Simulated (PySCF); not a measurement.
Set up this calculation in PySCF 2.14.0, as a Python script.

| Property | Result |
| --- | --- |
| Task | density of states |
| Functional | PBE |
| Potentials or basis | DZVP-MOLOPT-SR/GTH-PBE (potentials made for PBE) |
| k mesh | 8 × 8 × 4 |
| Occupations | fermi-dirac, width 0.05 eV |
| Spin | no spin polarisation |
| Symmetry | yes |
| Density cutoff | 50 Ha |
| Exponents discarded below (exp_to_discard) | 0.02 1/bohr^2 |
| Potentials | Si GTH-PBE-q4, Te GTH-PBE-q6 |
| Gaussian width of the DOS | 0.15 eV |
| conv_tol | 1e-07 Ha |
| max_cycle | 60 |
| Coulomb method | multigrid |

Crystal: SiTe2.

```
CELL_PARAMETERS angstrom
3.80047 0.00000 0.00000
-1.90024 3.29130 0.00000
0.00000 0.00000 7.07909
ATOMIC_POSITIONS crystal
Te 0.66667 0.33333 0.22659
Te 0.33333 0.66667 0.77341
Si 0.00000 0.00000 0.00000
```

The cell comes from a database or a generator and needn't be the stable form of this composition.

One way to write it, as run:

run.py

```python
import json
import numpy as np
from pyscf.pbc import gto, scf, dft, df

cell = gto.Cell()
cell.a = '''
  3.8004703723    0.0000000000    0.0000000000
 -1.9002351861    3.2913038887    0.0000000000
  0.0000000000    0.0000000000    7.0790864000'''
cell.atom = '''
Te   1.9002351864    1.0971012961    1.6040615139
Te  -0.0000000002    2.1942025926    5.4750248861
Si   0.0000000000    0.0000000000    0.0000000000'''
cell.unit = 'A'
cell.basis = {'Si': 'DZVP-MOLOPT-SR-GTH-q4', 'Te': 'DZVP-MOLOPT-SR-GTH-q6'}
cell.pseudo = {'Si': 'GTH-PBE-q4', 'Te': 'GTH-PBE-q6'}
cell.ke_cutoff = 50  # hartree
cell.exp_to_discard = 0.02
cell.precision = 1e-08
cell.space_group_symmetry = True
cell.symmorphic = False
cell.max_memory = 2940  # MB
cell.verbose = 4
cell.build()

res = {}
kpts = cell.make_kpts([8, 8, 4], space_group_symmetry=True, time_reversal_symmetry=True)
cell.space_group_symmetry = False  # the mesh holds the operations; no search on the supercells of the integral code
mf = dft.KRKS(cell, kpts, xc='pbe')
mf = mf.multigrid_numint()
mf = mf.smearing(sigma=0.00183747, method='fermi')  # hartree
mf.conv_tol = 1e-07
mf.max_cycle = 60

mf.kernel()
res.update(converged=bool(mf.converged), e_tot=mf.e_tot, nelec=cell.nelectron, nao=cell.nao, mesh=list(map(int, cell.mesh)), a=cell.lattice_vectors().tolist(), coords=cell.atom_coords().tolist(),
           mo_energy=[np.real(x).tolist() for x in mf.mo_energy], mo_occ=[np.real(x).tolist() for x in mf.mo_occ])
res.update(e_free=mf.e_free, e_zero=mf.e_zero)
res.update(kpts=kpts.kpts_scaled_ibz.tolist(), weights=kpts.weights_ibz.tolist())
res['parts'] = {k: float(np.real(v)) for k, v in mf.scf_summary.items() if np.isscalar(v)}
json.dump(res, open('results.json', 'w'))
if not mf.converged:
    raise SystemExit('SCF not converged')

print('levels (eV)')
for i, kp in enumerate(res['kpts'][:40]):
    print('k %7.4f %7.4f %7.4f  ' % tuple(kp), ' '.join('%.3f' % (x * 27.211386) for x in res['mo_energy'][i][:13]))

mf = mf.to_khf()  # unfold to the whole mesh
kpts = mf.kpts
# Mulliken populations
dm, s = np.asarray(mf.make_rdm1()), np.asarray(mf.get_ovlp())
sites = cell.aoslice_by_atom()[:, 2:]
tot = np.einsum('kij,kji->i', dm, s).real / len(kpts)
res['mulliken'] = [cell.atom_charge(i) - tot[a0:a1].sum() for i, (a0, a1) in enumerate(sites)]
print('Mulliken charges', np.round(res['mulliken'], 5))

# density of states, Gaussians of 0.15 eV
e = np.asarray(mf.mo_energy).real.reshape(1, -1) * 27.211386
ef = mf.get_fermi()
ef = np.max(ef) * 27.211386
x = np.arange(-15, 10.01, 0.1) + round(ef, 1)
dos = np.exp(-((x[:, None, None] - e) / 0.15) ** 2 / 2).sum(-1).T / (0.15 * np.sqrt(2 * np.pi) * len(kpts)) * 2
res.update(dos_e=x.tolist(), dos=dos.tolist())
for a, b in zip(x[::5], dos.T[::5]):
    print('%8.2f' % a, ' '.join('%9.4f' % y for y in b))

# density on a uniform mesh
grids = dft.gen_grid.UniformGrids(cell)
grids.mesh = [21, 21, 37]
grids.build()
ni = dft.numint.KNumInt()
rho = [ni.get_rho(cell, x, grids, kpts) for x in [dm]]
np.save('rho.npy', np.reshape(rho, (-1, *grids.mesh)))
res['done'] = True
json.dump(res, open('results.json', 'w'))
```

Potentials or basis: DZVP-MOLOPT-SR/GTH-PBE (potentials made for PBE).

The run is started by

```bash
$ OMP_NUM_THREADS=2 python -u run.py > log
```

It gave:

```yaml
Band_gap_on_the_k_mesh: none (metal or under the smearing width)
Mulliken_charges: Te +0.29; Si -0.58 e
```

Caveat: Mulliken charges move with the basis; the basis of atomic orbitals isn't converged, which shifts pressures, moduli and gaps.

Run time: 6.9 min on 2 threads of Intel(R) Xeon(R) Processor @ 2.50GHz (Skylake/Cascade Lake), on a shared host, peak memory 2 GiB.
